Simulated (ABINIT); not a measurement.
# KCl (Pm-3m) in ABINIT: reference runs

Aim: a first look at KCl with PBEsol, on the cell as given.

Everything below comes from runs of ABINIT 10.8.3 (patched build). Logs are shortened: lines on timing, memory, paths and dates and some standing lists are left out, and cuts for length are marked. The log counts tension as positive stress, the text compression.

### 1 Starting point

It takes space group Pm-3m (No. 221, cubic). The conventional cell has a = 3.839 Å, b = 3.839 Å, c = 3.839 Å, α = 90.00°, β = 90.00°, γ = 90.00°. Around K (site symmetry m-3m) lie 8 Cl at 3.32 Å. Cl (site symmetry m-3m) has 8 K at 3.32 Å as nearest neighbours.

Measurements of this composition are mostly on another form, of space group No. 225.

### 2 Single point, PBEsol

run.abi

```
# Pseudopotentials
pp_dirpath "./"
pseudos "K.upf, Cl.upf"

# Structure
acell 3*1.0
rprim
     7.2550289788     0.0000000000     0.0000000000
     0.0000000000     7.2550289788     0.0000000000
     0.0000000000     0.0000000000     7.2550289788
ntypat 2
znucl 19 17
natom 2
typat 1 2
xred
     0.0000000000     0.0000000000     0.0000000000
     0.5000000000     0.5000000000     0.5000000000

# Plane-wave basis
ecut 37.0

# k points
kptopt 1
ngkpt 7 7 7
nshiftk 1
shiftk 0.0 0.0 0.0

# Exchange and correlation
ixc -116133

# Bands and occupations
nband 12
occopt 3
tsmear 0.00183747

# SCF cycle
nstep 100
tolvrs 1.0e-10

# Output
iomode 3
prtwf 0
prtden 0
prteig 0
prtebands 0
enunit 1
```

Potentials or basis: PseudoDojo NC SR PBEsol v0.4.1 standard.

Launch:

```bash
$ mpirun --bind-to none -np 4 abinit run.abi > log 2>&1
```

run.abo:

```text
.Version 10.8.3 of ABINIT
 Symmetries : space group Pm -3 m (#221); Bravais cP (primitive cubic)
================================================================================
 Values of the parameters that define the memory need of the present run
     intxc =       0    ionmov =       0      iscf =       7    lmnmax =       6
     lnmax =       6     mgfft =      40  mpssoang =       3    mqgrid =    3001
     natom =       2  nloc_mem =       1    nspden =       1   nspinor =       1
    nsppol =       1      nsym =      48    n1xccc =    2501    ntypat =       2
    occopt =       3   xclevel =       2
       mpw =        4119          nfft =       64000          nkpt =          20
================================================================================
================================================================================

--------------------------------------------------------------------------------
------------- Echo of variables that govern the present computation ------------
--------------------------------------------------------------------------------
 -outvars: echo values of preprocessed input variables --------
            acell      1.0000000000E+00  1.0000000000E+00  1.0000000000E+00 Bohr
              amu      3.90983000E+01  3.54527000E+01
             ecut      3.70000000E+01 Hartree
           enunit           1
              ixc     -116133
         kptrlatt        7    0    0      0    7    0      0    0    7
          kptrlen      5.07852029E+01
            natom           2
            nband          12
            ngfft          40      40      40
             nkpt          20
            nstep         100
             nsym          48
           ntypat           2
           occopt           3
           prtden           0
        prtebands           0
           prteig           0
            prtwf           0
            rprim      7.2550289788E+00  0.0000000000E+00  0.0000000000E+00
                       0.0000000000E+00  7.2550289788E+00  0.0000000000E+00
                       0.0000000000E+00  0.0000000000E+00  7.2550289788E+00
          spgroup         221
           tolvrs      1.00000000E-10
           tsmear      1.83747000E-03 Hartree
            typat      1  2
           xangst      0.0000000000E+00  0.0000000000E+00  0.0000000000E+00
                       1.9195979987E+00  1.9195979987E+00  1.9195979987E+00
            xcart      0.0000000000E+00  0.0000000000E+00  0.0000000000E+00
                       3.6275144894E+00  3.6275144894E+00  3.6275144894E+00
             xred      0.0000000000E+00  0.0000000000E+00  0.0000000000E+00
                       5.0000000000E-01  5.0000000000E-01  5.0000000000E-01
            znucl       19.00000   17.00000

================================================================================

 chkinp: Checking input parameters for consistency.

================================================================================
== DATASET  1 ==================================================================

--- !DatasetInfo
iteration_state: {dtset: 1, }
dimensions: {natom: 2, nkpt: 20, mband: 12, nsppol: 1, nspinor: 1, nspden: 1, mpw: 4119, }
cutoff_energies: {ecut:  37.0, pawecutdg:  -1.0, }
electrons: {nelect:   1.60000000E+01, charge:   0.00000000E+00, occopt:   3.00000000E+00, tsmear:   1.83747000E-03, }
meta: {optdriver: 0, ionmov: 0, optcell: 0, iscf: 7, paral_kgb: 0, }
...

 Real(R)+Recip(G) space primitive vectors, cartesian coordinates (Bohr,Bohr^-1):
 R(1)=  7.2550290  0.0000000  0.0000000  G(1)=  0.1378354  0.0000000  0.0000000
 R(2)=  0.0000000  7.2550290  0.0000000  G(2)=  0.0000000  0.1378354  0.0000000
 R(3)=  0.0000000  0.0000000  7.2550290  G(3)=  0.0000000  0.0000000  0.1378354
 Unit cell volume ucvol=  3.8187168E+02 bohr^3
 Angles (23,13,12)=  9.00000000E+01  9.00000000E+01  9.00000000E+01 degrees

 getcut: wavevector=  0.0000  0.0000  0.0000  ngfft=  40  40  40
         ecut(hartree)=     37.000   => boxcut(ratio)=   2.01351

--- Pseudopotential description ------------------------------------------------
- pspini: atom type   1  psp file is ./K.upf
12 -116133 2 -1 2250                          pspcod,pspxc,lmax,lloc,mmax
     nproj     2     2     2

- pspini: atom type   2  psp file is ./Cl.upf
12 -116133 2 -1 1028                          pspcod,pspxc,lmax,lloc,mmax
     nproj     2     2     2

   2.76483976E+02                                ecore*ucvol(ha*bohr**3)
--------------------------------------------------------------------------------

================================================================================

--- !BeginCycle
iteration_state: {dtset: 1, }
solver: {iscf: 7, nstep: 100, nline: 4, wfoptalg: 0, }
tolerances: {tolvrs: 1.00E-10, }
...

     iter   Etot(hartree)      deltaE(h)  residm     vres2
 ETOT  1  -46.469431470222    -4.647E+01 3.840E-02 1.083E+02
 ETOT  2  -46.492933141107    -2.350E-02 1.363E-02 5.824E+00
 ETOT  3  -46.494089040480    -1.156E-03 2.378E-03 8.524E-01
 ETOT  4  -46.494156526219    -6.749E-05 1.810E-03 1.314E-02
 ETOT  5  -46.494157179333    -6.531E-07 6.113E-04 3.114E-04
 ETOT  6  -46.494157191451    -1.212E-08 5.336E-04 2.003E-05
 ETOT  7  -46.494157192287    -8.358E-10 2.182E-04 3.403E-07
 ETOT  8  -46.494157192314    -2.701E-11 3.185E-04 6.290E-09
 ETOT  9  -46.494157192316    -1.968E-12 1.339E-04 1.462E-10
 ETOT 10  -46.494157192315     9.521E-13 1.857E-04 4.436E-12

 At SCF step   10       vres2   =  4.44E-12 < tolvrs=  1.00E-10 =>converged.

 Cartesian components of stress tensor (hartree/bohr^3)
  sigma(1 1)=  4.94962769E-05  sigma(3 2)=  0.00000000E+00
  sigma(2 2)=  4.94962769E-05  sigma(3 1)=  0.00000000E+00
  sigma(3 3)=  4.94962769E-05  sigma(2 1)=  0.00000000E+00

--- !ResultsGS
iteration_state: {dtset: 1, }
comment   : Summary of ground state results
lattice_vectors:
- [  7.2550290,   0.0000000,   0.0000000, ]
- [  0.0000000,   7.2550290,   0.0000000, ]
- [  0.0000000,   0.0000000,   7.2550290, ]
lattice_lengths: [   7.25503,    7.25503,    7.25503, ]
lattice_angles: [ 90.000,  90.000,  90.000, ] # degrees, (23, 13, 12)
lattice_volume:   3.8187168E+02
convergence: {deltae:  9.521E-13, res2:  4.436E-12, residm:  1.857E-04, diffor: null, }
etotal    :  -4.64941572E+01
entropy   :   0.00000000E+00
fermie    :   9.45868560E-02
cartesian_stress_tensor: # hartree/bohr^3
- [  4.94962769E-05,   0.00000000E+00,   0.00000000E+00, ]
- [  0.00000000E+00,   4.94962769E-05,   0.00000000E+00, ]
- [  0.00000000E+00,   0.00000000E+00,   4.94962769E-05, ]
pressure_GPa:  -1.4562E+00
xred      :
- [  0.0000E+00,   0.0000E+00,   0.0000E+00,  K]
- [  5.0000E-01,   5.0000E-01,   5.0000E-01, Cl]
cartesian_forces: # hartree/bohr
- [ -0.00000000E+00,  -0.00000000E+00,  -0.00000000E+00, ]
- [ -0.00000000E+00,  -0.00000000E+00,  -0.00000000E+00, ]
force_length_stats: {min:   0.00000000E+00, max:   0.00000000E+00, mean:   0.00000000E+00, }
...

 Integrated electronic density in atomic spheres:
 ------------------------------------------------
 Atom  Sphere_radius  Integrated_density
    1        2.00000          6.90741244
    2        2.00000          5.03332686
================================================================================

 ----iterations are completed or convergence reached----

 Mean square residual over all n,k,spin=   29.586E-07; max=  18.567E-05
 reduced coordinates (array xred) for    2 atoms
       0.000000000000      0.000000000000      0.000000000000
       0.500000000000      0.500000000000      0.500000000000
 rms dE/dt=  0.0000E+00; max dE/dt=  0.0000E+00; dE/dt below (all hartree)
    1       0.000000000000      0.000000000000      0.000000000000
    2       0.000000000000      0.000000000000      0.000000000000

 cartesian coordinates (angstrom) at end:
    1      0.00000000000000     0.00000000000000     0.00000000000000
    2      1.91959799870863     1.91959799870863     1.91959799870863

 cartesian forces (hartree/bohr) at end:
    1     -0.00000000000000    -0.00000000000000    -0.00000000000000
    2     -0.00000000000000    -0.00000000000000    -0.00000000000000
 frms,max,avg= 0.0000000E+00 0.0000000E+00   0.000E+00  0.000E+00  0.000E+00 h/b

 cartesian forces (eV/Angstrom) at end:
    1     -0.00000000000000    -0.00000000000000    -0.00000000000000
    2     -0.00000000000000    -0.00000000000000    -0.00000000000000
 frms,max,avg= 0.0000000E+00 0.0000000E+00   0.000E+00  0.000E+00  0.000E+00 e/A
 length scales=  1.000000000000  1.000000000000  1.000000000000 bohr
              =  0.529177210544  0.529177210544  0.529177210544 angstroms
 Fermi (or HOMO) energy (eV) =   2.57384   Average Vxc (eV)=  -8.38274
 Eigenvalues (   eV  ) for nkpt=  20  k points:
 kpt#   1, nband= 12, wtk=  0.00292, kpt=  0.0000  0.0000  0.0000 (reduced coord)
 -27.00339  -11.66112  -10.45411  -10.45411  -10.45411    0.67919    0.67919    0.67919
   5.50932    7.32822    7.32822   11.43288
 prteigrs : prtvol=0 or 1, do not print more k-points.

--- !EnergyTerms
iteration_state     : {dtset: 1, }
comment             : Components of total free energy in Hartree
kinetic             :  1.58383856678789E+01
hartree             :  8.74676074737661E+00
xc                  : -1.08042664042949E+01
Ewald energy        : -3.23839233398718E+01
psp_core            :  7.24023247631161E-01
local_psp           : -3.51085595092437E+01
non_local_psp       :  6.49342239820899E+00
internal            : -4.64941571923147E+01
'-kT*entropy'       :  1.25294870812291E-15
total_energy        : -4.64941571923147E+01
total_energy_eV     : -1.26517046954143E+03
band_energy         : -5.13200960221809E+00
...

 Cartesian components of stress tensor (hartree/bohr^3)
  sigma(1 1)=  4.94962769E-05  sigma(3 2)=  0.00000000E+00
  sigma(2 2)=  4.94962769E-05  sigma(3 1)=  0.00000000E+00
  sigma(3 3)=  4.94962769E-05  sigma(2 1)=  0.00000000E+00

-Cartesian components of stress tensor (GPa)         [Pressure= -1.4562E+00 GPa]
- sigma(1 1)=  1.45623074E+00  sigma(3 2)=  0.00000000E+00
- sigma(2 2)=  1.45623074E+00  sigma(3 1)=  0.00000000E+00
- sigma(3 3)=  1.45623074E+00  sigma(2 1)=  0.00000000E+00

== END DATASET(S) ==============================================================
================================================================================

 -outvars: echo values of variables after computation  --------
            acell      1.0000000000E+00  1.0000000000E+00  1.0000000000E+00 Bohr
           etotal     -4.6494157192E+01
            fcart     -0.0000000000E+00 -0.0000000000E+00 -0.0000000000E+00
                      -0.0000000000E+00 -0.0000000000E+00 -0.0000000000E+00
            rprim      7.2550289788E+00  0.0000000000E+00  0.0000000000E+00
                       0.0000000000E+00  7.2550289788E+00  0.0000000000E+00
                       0.0000000000E+00  0.0000000000E+00  7.2550289788E+00
           strten      4.9496276907E-05  4.9496276907E-05  4.9496276907E-05
                       0.0000000000E+00  0.0000000000E+00  0.0000000000E+00
           xangst      0.0000000000E+00  0.0000000000E+00  0.0000000000E+00
                       1.9195979987E+00  1.9195979987E+00  1.9195979987E+00
             xred      0.0000000000E+00  0.0000000000E+00  0.0000000000E+00
                       5.0000000000E-01  5.0000000000E-01  5.0000000000E-01
 Calculation completed.
```

Wall time 17 s (4 MPI ranks of Intel Xeon Platinum 8488C (Sapphire Rapids), shared host); peak memory 0.28 GiB.

Results:

```
Free energy                                           : -1265.1705 eV
Pressure                                              : -1.5 GPa
Band gap on the k mesh                                : 4.64 eV, indirect (least direct gap 4.83 eV)
Valence electrons inside the program's atomic spheres : K 6.91; Cl 5.03
```

Caveat: an odd mesh through Γ misses points on the zone boundary, where band edges often lie.

### 3 Equation of state, PBEsol

Edit run.abi of step 2 so:

```diff
@@ -1 +1,11 @@
+# Datasets: one volume each
+ndtset 7
+scalecart1 3*0.9795861087
+scalecart2 3*0.9864848297
+scalecart3 3*0.9932883884
+scalecart4 3*1.0000000000
+scalecart5 3*1.0066227096
+scalecart6 3*1.0131594038
+scalecart7 3*1.0196128224
+
 # Pseudopotentials
@@ -45,2 +55 @@
 prtebands 0
-enunit 1
```

Potentials or basis: PseudoDojo NC SR PBEsol v0.4.1 standard.

Launch:

```bash
$ mpirun --bind-to none -np 4 abinit run.abi > log 2>&1
```

run.abo:

```text
.Version 10.8.3 of ABINIT
 DATASET    1 : space group Pm -3 m (#221); Bravais cP (primitive cubic)
================================================================================
 Values of the parameters that define the memory need for DATASET  1.
     intxc =       0    ionmov =       0      iscf =       7    lmnmax =       6
     lnmax =       6     mgfft =      40  mpssoang =       3    mqgrid =    3001
     natom =       2  nloc_mem =       1    nspden =       1   nspinor =       1
    nsppol =       1      nsym =      48    n1xccc =    2501    ntypat =       2
    occopt =       3   xclevel =       2
       mpw =        3870          nfft =       64000          nkpt =          20
================================================================================
================================================================================
[... 61 lines left out ...]
 DATASET    7 : space group Pm -3 m (#221); Bravais cP (primitive cubic)
================================================================================
 Values of the parameters that define the memory need for DATASET  7.
     intxc =       0    ionmov =       0      iscf =       7    lmnmax =       6
     lnmax =       6     mgfft =      45  mpssoang =       3    mqgrid =    3001
     natom =       2  nloc_mem =       1    nspden =       1   nspinor =       1
    nsppol =       1      nsym =      48    n1xccc =    2501    ntypat =       2
    occopt =       3   xclevel =       2
       mpw =        4363          nfft =       91125          nkpt =          20
================================================================================
================================================================================

[... 1145 lines left out ...]
           etotal2    -4.6494748282E+01
           etotal3    -4.6494495341E+01
           etotal4    -4.6494157192E+01
           etotal5    -4.6493744205E+01
           etotal6    -4.6493265597E+01
           etotal7    -4.6492729558E+01
            fcart1    -0.0000000000E+00 -0.0000000000E+00 -0.0000000000E+00
                      -0.0000000000E+00 -0.0000000000E+00 -0.0000000000E+00
            fcart2    -0.0000000000E+00 -0.0000000000E+00 -0.0000000000E+00
                      -0.0000000000E+00 -0.0000000000E+00 -0.0000000000E+00
            fcart3    -0.0000000000E+00 -0.0000000000E+00 -0.0000000000E+00
                      -0.0000000000E+00 -0.0000000000E+00 -0.0000000000E+00
            fcart4    -0.0000000000E+00 -0.0000000000E+00 -0.0000000000E+00
                      -0.0000000000E+00 -0.0000000000E+00 -0.0000000000E+00
            fcart5    -0.0000000000E+00 -0.0000000000E+00 -0.0000000000E+00
                      -0.0000000000E+00 -0.0000000000E+00 -0.0000000000E+00
[... 38 lines left out ...]
                       0.0000000000E+00  0.0000000000E+00  0.0000000000E+00
           xangst1     0.0000000000E+00  0.0000000000E+00  0.0000000000E+00
                       1.8804115338E+00  1.8804115338E+00  1.8804115338E+00
           xangst2     0.0000000000E+00  0.0000000000E+00  0.0000000000E+00
                       1.8936543048E+00  1.8936543048E+00  1.8936543048E+00
           xangst3     0.0000000000E+00  0.0000000000E+00  0.0000000000E+00
                       1.9067144025E+00  1.9067144025E+00  1.9067144025E+00
           xangst4     0.0000000000E+00  0.0000000000E+00  0.0000000000E+00
                       1.9195979987E+00  1.9195979987E+00  1.9195979987E+00
           xangst5     0.0000000000E+00  0.0000000000E+00  0.0000000000E+00
                       1.9323109388E+00  1.9323109388E+00  1.9323109388E+00
           xangst6     0.0000000000E+00  0.0000000000E+00  0.0000000000E+00
                       1.9448587639E+00  1.9448587639E+00  1.9448587639E+00
           xangst7     0.0000000000E+00  0.0000000000E+00  0.0000000000E+00
                       1.9572467333E+00  1.9572467333E+00  1.9572467333E+00
             xred      0.0000000000E+00  0.0000000000E+00  0.0000000000E+00
                       5.0000000000E-01  5.0000000000E-01  5.0000000000E-01
 Calculation completed.
```

It took 92 s on 4 MPI ranks of Intel Xeon Platinum 8488C (Sapphire Rapids), shared host; peak memory 0.48 GiB.

Results:

* Equilibrium volume: 26.10 Å³/atom (rough: see the caveat)
* Bulk modulus: 22 GPa (rough)

Energy against volume, from the lowest point:
```tsv
volume (Å³/atom)	energy (meV/atom)
26.596	0.00
27.162	2.12
27.728	5.56
28.294	10.16
28.860	15.78
29.426	22.30
29.991	29.59
```

Caveat: pressures at fixed basis lie under the slope of the energies; the minimum lies near or beyond the end of the volumes run.
